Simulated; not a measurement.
# Mo: energy and pressure over a range of volumes, part 2 of 2

How stiff is Mo, and at what volume does the pressure vanish? The cell is scaled evenly, atoms carried along, and solved with LAPW, PAW and all-electron datasets made for the crystal.

DFT r²SCAN; a Materials Project cell. «Crystal datasets» are all-electron PAW datasets made for this crystal.

## Step 7: Volume × 1.03, LAPW

input.yaml reads:

```yaml
crystal:
  lattice:
    - [-1.5994912687, 1.5994912687, 1.5994912687]
    - [1.5994912687, -1.5994912687, 1.5994912687]
    - [1.5994912687, 1.5994912687, -1.5994912687]
  atoms:
    - { symbol: Mo, position: [0.0, 0.0, 0.0] }
kpoints:
  mp_grid: { grid: [15, 15, 15] }
scf:
  occupations: { method: fermi_dirac, width: 0.05 }
hamiltonian:
  xc: r2scan
  pseudopotentials: { kind: all_electron, lapw: { basis_error: 0.001 } }
output:
  forces: true
  stress: true
  eigenvalues: true
```

The program printed (excerpt; [...] marks lines left out):

```text
LAPW: plane waves up to 7.996 Å⁻¹, error target 1.0e-3 eV per atom; small_component_spin mean_spin; Mo in spheres of 1.385 Å, 30 of its electrons in bands, Dirac shells []
[...]
Pseudopotentials: kind: all_electron
Pseudopotential: Mo, LAPW, valence charge 30, Koelling and Harmon's equation, gaussian nucleus
Functional definition: r2SCAN
[...]
Crystal: 1 atoms, lattice volume = 16.368 Å³
Basis set: ecut = 243.62008211330888 eV, 141 PW (Γ), exchange–correlation at level 3
Bands: 19, of which v1, the nominal top of the filled ones, is band 15 counted from 1 (14 counted from 0)
Symmetry: 48 space group operations
Space group: Im-3m (ITA 229), of the structure as read, at distance tolerance 2.5e-5 Å
k-points: 120 of 3375
[...]
SCF iter   1: F=—  HF=-110194.754868 eV  |F-HF|=—  |Δ(HF+E_count)|=         —  Δρ=5.22e-2  dr2=2.73e-1  dr2_τ=3.91e-1  ethr=9.05e-4  ⟨swp⟩=2.4  Hψ=14004  notcnv=0
[...]
the basis was enlarged: its passes take 2.6 MiB over the memory plan, 1 of 1 planned eigensolver slots
[...]
SCF iter   8: F=-110194.295553 eV  HF=-110194.295553 eV  |F-HF|=7.13e-9  |Δ(HF+E_count)|=   3.47e-7  Δρ=9.11e-6  dr2=7.79e-9  dr2_τ=8.88e-9  ethr=4.63e-10  ⟨swp⟩=3.0  Hψ=6900  notcnv=0
[...]
SCF converged after 8 iterations
Free energy (F): -110194.295553 eV
[...]
E sigma→0 (E₀):  -110194.293065 eV
Entropy (-TS):   -0.004976 eV (-4.976 meV/atom)
Fermi energy:    22.137916 eV
[...]
--- Forces (eV/Å), atoms counted from 1 ---
  atom   1  Mo    -0.00000000     0.00000000    -0.00000000
[...]
--- Stress (GPa, compression-positive) ---
      -11.317037      -0.000000      -0.000000
       -0.000000     -11.317037       0.000000
       -0.000000       0.000000     -11.317037
  P = ⅓ Tr σ = -11.3170 GPa (-113.170 kbar)
--- Band table (eV; the first three rows and the last of 120) ---
[... band rows left out ...]
[...]
```

It took 7.5 s on 1 thread, shared host.

Result: pressure -11.32 GPa; no gap.

## Step 8: Volume × 1.03, PAW

Changes to input.yaml since step 7:

```diff
@@ -13,3 +13,3 @@
   xc: r2scan
-  pseudopotentials: { kind: all_electron, lapw: { basis_error: 0.001 } }
+  pseudopotentials: { kind: paw }
 output:
@@ -18 +18,2 @@
   eigenvalues: true
+  efg: { contact_densities: true }
```

The program printed (excerpt; [...] marks lines left out):

```text
Mo: output.efg is read without spin–orbit coupling, which moves field gradients at and beside such atoms by some per cent and up to a factor of two; PAW files take it under magnetization.noncollinear and magnetization.spin_orbit
[...]
[... 3 set-up lines as earlier in the session ...]
[...]
Crystal: 1 atoms, lattice volume = 16.368 Å³
Basis set: ecut = 500 eV, 429 PW (Γ), exchange–correlation on 96×96×96 points (64 copies of the dense FFT grid, shifted against one another)
Bands: 11, of which v1, the nominal top of the filled ones, is band 7 counted from 1 (6 counted from 0)
[... 2 set-up lines as earlier in the session ...]
k-points: 120 of 3375
[...]
SCF converged after 6 iterations
Free energy (F): -4967.571902 eV
[...]
E sigma→0 (E₀):  -4967.569412 eV
Entropy (-TS):   -0.004981 eV (-4.981 meV/atom)
Fermi energy:    19.907603 eV
[...]
--- Forces (eV/Å), atoms counted from 1 ---
  atom   1  Mo    -0.00000000     0.00000000    -0.00000000
[...]
--- Stress (GPa, compression-positive) ---
      -11.282863      -0.000000       0.000000
        0.000000     -11.282863       0.000000
        0.000000       0.000000     -11.282863
  P = ⅓ Tr σ = -11.2829 GPa (-112.829 kbar)
--- PAW observables at the nuclei: V_zz in 10²¹ V/m², potentials from the cell's mean, atoms counted from 1 ---
  atom   1  Mo V_zz =    -0.000000   η = 0.0000   by run symmetry: forbidden
            electrostatic potential = -6360.873092 V   contact ρ = 594851.486529 e/Å³
--- Band table (eV; the first three rows and the last of 120) ---
  k-point 0: bands = ["-43.3048", "-15.8665", "-15.8665", "-15.8665", "12.4519", "18.6054", "18.6054", "18.6054", "21.7726", "21.7726", "35.1971"]
[...]
```

Wall time 2.9 s (1 thread, shared host).

Result: pressure -11.28 GPa; no gap.

## Step 9: Volume × 1.06, LAPW

input.yaml reads:

```yaml
crystal:
  lattice:
    - [-1.614871936, 1.614871936, 1.614871936]
    - [1.614871936, -1.614871936, 1.614871936]
    - [1.614871936, 1.614871936, -1.614871936]
  atoms:
    - { symbol: Mo, position: [0.0, 0.0, 0.0] }
kpoints:
  mp_grid: { grid: [15, 15, 15] }
scf:
  occupations: { method: fermi_dirac, width: 0.05 }
hamiltonian:
  xc: r2scan
  pseudopotentials: { kind: all_electron, lapw: { basis_error: 0.001 } }
output:
  forces: true
  stress: true
  eigenvalues: true
```

The program printed (excerpt; [...] marks lines left out):

```text
LAPW: plane waves up to 7.916 Å⁻¹, error target 1.0e-3 eV per atom; small_component_spin mean_spin; Mo in spheres of 1.399 Å, 30 of its electrons in bands, Dirac shells []
[...]
[... 3 set-up lines as earlier in the session ...]
[...]
Crystal: 1 atoms, lattice volume = 16.845 Å³
Basis set: ecut = 238.73437899606483 eV, 141 PW (Γ), exchange–correlation at level 3
Bands: 19, of which v1, the nominal top of the filled ones, is band 15 counted from 1 (14 counted from 0)
[... 1 set-up line as earlier in the session ...]
Space group: Im-3m (ITA 229), of the structure as read, at distance tolerance 2.6e-5 Å
k-points: 120 of 3375
[...]
SCF iter   1: F=—  HF=-110194.733479 eV  |F-HF|=—  |Δ(HF+E_count)|=         —  Δρ=5.16e-2  dr2=2.80e-1  dr2_τ=4.25e-1  ethr=9.31e-4  ⟨swp⟩=2.4  Hψ=13999  notcnv=0
[...]
the basis was enlarged: its passes take 2.8 MiB over the memory plan, 1 of 1 planned eigensolver slots
[...]
SCF iter   8: F=-110194.252561 eV  HF=-110194.252561 eV  |F-HF|=8.05e-9  |Δ(HF+E_count)|=   4.12e-7  Δρ=9.55e-6  dr2=8.98e-9  dr2_τ=8.37e-9  ethr=5.34e-10  ⟨swp⟩=3.0  Hψ=6899  notcnv=0
[...]
SCF converged after 8 iterations
Free energy (F): -110194.252561 eV
[...]
E sigma→0 (E₀):  -110194.250030 eV
Entropy (-TS):   -0.005062 eV (-5.062 meV/atom)
Fermi energy:    21.410957 eV
[...]
--- Forces (eV/Å), atoms counted from 1 ---
  atom   1  Mo    -0.00000000    -0.00000000    -0.00000000
[...]
--- Stress (GPa, compression-positive) ---
      -17.405795       0.000000      -0.000000
        0.000000     -17.405795      -0.000000
       -0.000000      -0.000000     -17.405795
  P = ⅓ Tr σ = -17.4058 GPa (-174.058 kbar)
--- Band table (eV; the first three rows and the last of 120) ---
[... band rows left out ...]
[...]
```

It took 7 s on 1 thread, shared host.

In short: pressure -17.41 GPa; no gap.

## Step 10: Volume × 1.06, PAW

Changes to input.yaml since step 9:

```diff
@@ -13,3 +13,3 @@
   xc: r2scan
-  pseudopotentials: { kind: all_electron, lapw: { basis_error: 0.001 } }
+  pseudopotentials: { kind: paw }
 output:
@@ -18 +18,2 @@
   eigenvalues: true
+  efg: { contact_densities: true }
```

The program printed (excerpt; [...] marks lines left out):

```text
Mo: output.efg is read without spin–orbit coupling, which moves field gradients at and beside such atoms by some per cent and up to a factor of two; PAW files take it under magnetization.noncollinear and magnetization.spin_orbit
[...]
[... 3 set-up lines as earlier in the session ...]
[...]
Crystal: 1 atoms, lattice volume = 16.845 Å³
Basis set: ecut = 500 eV, 429 PW (Γ), exchange–correlation on 96×96×96 points (64 copies of the dense FFT grid, shifted against one another)
Bands: 11, of which v1, the nominal top of the filled ones, is band 7 counted from 1 (6 counted from 0)
[... 2 set-up lines as earlier in the session ...]
k-points: 120 of 3375
[...]
SCF converged after 6 iterations
Free energy (F): -4967.529027 eV
[...]
E sigma→0 (E₀):  -4967.526498 eV
Entropy (-TS):   -0.005059 eV (-5.059 meV/atom)
Fermi energy:    19.244041 eV
[...]
--- Forces (eV/Å), atoms counted from 1 ---
  atom   1  Mo    -0.00000000     0.00000000    -0.00000000
[...]
--- Stress (GPa, compression-positive) ---
      -17.372443       0.000000       0.000000
        0.000000     -17.372443      -0.000000
        0.000000      -0.000000     -17.372443
  P = ⅓ Tr σ = -17.3724 GPa (-173.724 kbar)
--- PAW observables at the nuclei: V_zz in 10²¹ V/m², potentials from the cell's mean, atoms counted from 1 ---
  atom   1  Mo V_zz =    -0.000000   η = 0.0000   by run symmetry: forbidden
            electrostatic potential = -6360.046753 V   contact ρ = 594849.879690 e/Å³
--- Band table (eV; the first three rows and the last of 120) ---
  k-point 0: bands = ["-43.9748", "-16.5941", "-16.5941", "-16.5941", "11.8850", "17.9868", "17.9868", "17.9868", "21.0550", "21.0550", "34.4851"]
[...]
```

Wall time 2.7 s (1 thread, shared host).

Read from it: pressure -17.37 GPa; no gap.

## Step 11: Volume × 1.06, crystal datasets

Changes to input.yaml since step 10:

```diff
@@ -13,3 +13,3 @@
   xc: r2scan
-  pseudopotentials: { kind: paw }
+  pseudopotentials: { kind: all_electron, datasets: crystal }
 output:
```

The program printed (excerpt; [...] marks lines left out):

```text
[...]
Mo: output.efg is read without spin–orbit coupling, which moves field gradients at and beside such atoms by some per cent and up to a factor of two; PAW files take it under magnetization.noncollinear and magnetization.spin_orbit
[...]
[... 1 set-up line as earlier in the session ...]
Pseudopotential: Mo, paw, valence charge 14, recommended cutoff 260 eV (normal), Koelling and Harmon's equation, gaussian nucleus
[... 1 set-up line as earlier in the session ...]
[...]
Crystal: 1 atoms, lattice volume = 16.845 Å³
Basis set: ecut = 260 eV, 177 PW (Γ), exchange–correlation on 60×60×60 points (27 copies of the dense FFT grid, shifted against one another)
Bands: 11, of which v1, the nominal top of the filled ones, is band 7 counted from 1 (6 counted from 0)
[... 2 set-up lines as earlier in the session ...]
k-points: 120 of 3375
[...]
In the spheres:  the bands' charges fall short by 3.3e-7 e at most (sound up to 1e-3)
Fermi energy:    21.410638 eV
[...]
  The terms above E_closure are by the made datasets' own strengths, without shells solved beside the bands.
--- Forces (eV/Å), atoms counted from 1 ---
  atom   1  Mo    -0.00000000     0.00000000    -0.00000000
[...]
--- Stress (GPa, compression-positive) ---
      -17.408279       0.000000       0.000000
        0.000000     -17.408279       0.000000
       -0.000000       0.000000     -17.408279
  P = ⅓ Tr σ = -17.4083 GPa (-174.083 kbar)
--- PAW observables at the nuclei: V_zz in 10²¹ V/m², potentials from the cell's mean, atoms counted from 1 ---
  atom   1  Mo V_zz =    +0.000000   η = 0.0000   by run symmetry: forbidden
            electrostatic potential = -6360.941299 V   contact ρ = 594388.845493 e/Å³
--- Band table (eV; the first three rows and the last of 120) ---
  k-point 0: bands = ["-41.8089", "-14.4239", "-14.4239", "-14.4239", "14.0473", "20.1557", "20.1557", "20.1557", "23.2247", "23.2247"]
[...]
```

Run time: 5.5 s. Hardware: 1 thread, shared host.

Result: pressure -17.41 GPa; no gap.

## Step 12: All volumes together

The rows at scale 1 come from earlier runs of the unscaled cell with the same settings.

```
          method  volume (Å³/atom)  F above the lowest (meV/atom)  pressure (GPa)
            LAPW            14.946                           26.1           13.87
            LAPW            15.415                            0.0            4.24
            LAPW            15.892                            0.2           -4.16
            LAPW            16.368                           23.5          -11.32
            LAPW            16.845                           66.5          -17.41
             PAW            14.946                           26.2           13.90
             PAW            15.415                            0.0            4.27
             PAW            15.892                            0.1           -4.12
             PAW            16.368                           23.3          -11.28
             PAW            16.845                           66.2          -17.37
crystal datasets            14.946                              –           13.86
crystal datasets            15.892                              –           -4.17
crystal datasets            16.845                              –          -17.41
```

## Step 13: Results

What follows sums up all 2 parts.

| quantity | value |
| --- | --- |
| equilibrium volume (LAPW) | 15.646 Å³/atom |
| bulk modulus (LAPW) | 275 GPa |
| its pressure derivative (LAPW) | 4.2 |
| equilibrium volume (PAW) | 15.648 Å³/atom |
| bulk modulus (PAW) | 275 GPa |
| its pressure derivative (PAW) | 4.2 |

What this shows: By LAPW, the pressure vanishes at 15.65 Å³/atom (-1.5 % from the starting cell) and the bulk modulus there is 275 GPa (Birch-Murnaghan, third order). PAW's volume lies +0.01 % and its modulus less than 0.1 % from LAPW's. No thermal or zero-point expansion is included.
